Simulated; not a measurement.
**AlGaP₂: Al on a Ga site**

Level of theory: DFT PBE, scalar-relativistic, plane waves, PAW. Settings: 420 eV cutoff, 2×2×2 k-mesh, shifted by half a step, Gaussian smearing of 0.01 eV, collinear spin in charge +1, -1 alone.

Host crystal, relaxed:

```
Al Ga P
1.0
     3.89608    0.00000    0.00000
     0.00000    3.89608    0.00000
     0.00000    0.00000    5.50200
Al Ga P
1 1 2
Direct
  0.50000 0.50000 0.50000
  0.00000 0.00000 0.00000
  0.00000 0.50000 0.25116
  0.50000 0.00000 0.74884
```

Supercell of 32 atoms, rows in host cell vectors: 0 -2 1; 0 2 1; -2 0 -1. Atoms relax at the host's cell from a start displaced at random by 0.05 Å near the defect, so other minima may exist. The cell is small, so energies carry finite-size errors of tenths of an eV. The host's Kohn–Sham gap is 1.63 eV. Atoms are taken from and returned to the elements' standard states. Charged cells are corrected for image charges with the computed static dielectric tensor (mean 11.6) and aligned with the host's potential at far atoms (alignment terms reach 0.19 eV; the program doubts the alignment in some charges, where it is up to 0.19 eV). No band-filling term is added, and the Fermi level counts from the host's valence band top.

Defect: Al on a Ga site set at (0.000, 0.000, 0.000) of the host cell. Before relaxation its nearest neighbours are 4 P at 2.39 Å.

| charge | E_f at the valence band top (eV) | over the neutral state (eV) | moment (μB) | largest move (Å) | atoms near the site |
| --- | --- | --- | --- | --- | --- |
| +1 | 0.22 | 0.63 | 1.00 | 0.01 | 4 P at 2.38 Å |
| 0 | -0.41 | 0.00 | 0.00 | 0.01 | 4 P at 2.38 Å |
| -1 | 1.51 | 1.92 | 0.50 | 0.01 | 4 P at 2.38 Å |

Among the charges computed the stable one is 0 at the valence band top and stays so across the gap. In charge +1, -1 the extra carrier would gain by moving to a band edge of the host, so it isn't bound in the gap. In charge +1, -1 the cell has partly filled bands: a level of the defect may be part filled, the carrier may sit in the host's bands, or levels may cross between the k points, so transitions that involve it are doubtful. Fractional moments come from partly filled bands of the small cell.

Timing: 7 of the runs behind this took 1.9 s to 4 min of wall time each (median 28 s), on 1 to 4 threads of Arm Neoverse V2 or Intel Xeon Platinum 8488C (Sapphire Rapids), where recorded. Of these: PBE single point, 7.1 s on 4 threads; PBE relaxation (3 runs), 54 s to 4 min each on 4 threads. Launch command of the longest: `dft run input.yaml --threads 4 --pin off --max-ram 10240MiB --backend cpu --events-out ev --progress --plain --runs-dir out`. The times give a sense of scale, and aren't a controlled comparison. Some machines were shared with other jobs. The program was a development build.
